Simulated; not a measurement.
Zone-centre modes in AlGaAs2

Method: DFT PBE, scalar-relativistic, plane waves, PAW. The runs took a 420 eV cutoff, a Γ-centred 12×12×12 mesh and Gaussian smearing (0.05 eV). No spin polarisation.

Reference structure (relaxed at this level; it needn't be the usual structure):

```yaml
crystal:
  lattice:
    - [2.02859, 1.17121, 6.62391]
    - [-2.02859, 1.17121, 6.62391]
    - [0.00000, -2.34241, 6.62391]
  atoms:
    - { symbol: Al, position: [0.99973, 0.99973, 0.99973] }
    - { symbol: Ga, position: [0.50017, 0.50017, 0.50017] }
    - { symbol: As, position: [0.12464, 0.12464, 0.12464] }
    - { symbol: As, position: [0.62546, 0.62546, 0.62546] }
```

Harmonic modes by finite displacements of 0.02 Å, without the LO–TO term.

(1) At this geometry, is the structure stable against these modes?

(2) List the wavenumbers in cm⁻¹.

Answers

(1) Yes: no mode is imaginary beyond 10 cm⁻¹, and only the three translations lie near zero.

(2) 0, 0, 0, 66, 66, 203, 233, 245, 245, 344, 344, 348.

Cost: 1 run of about 9.2 core-minutes, on Intel Xeon Platinum 8488C (Sapphire Rapids) (shared hosts).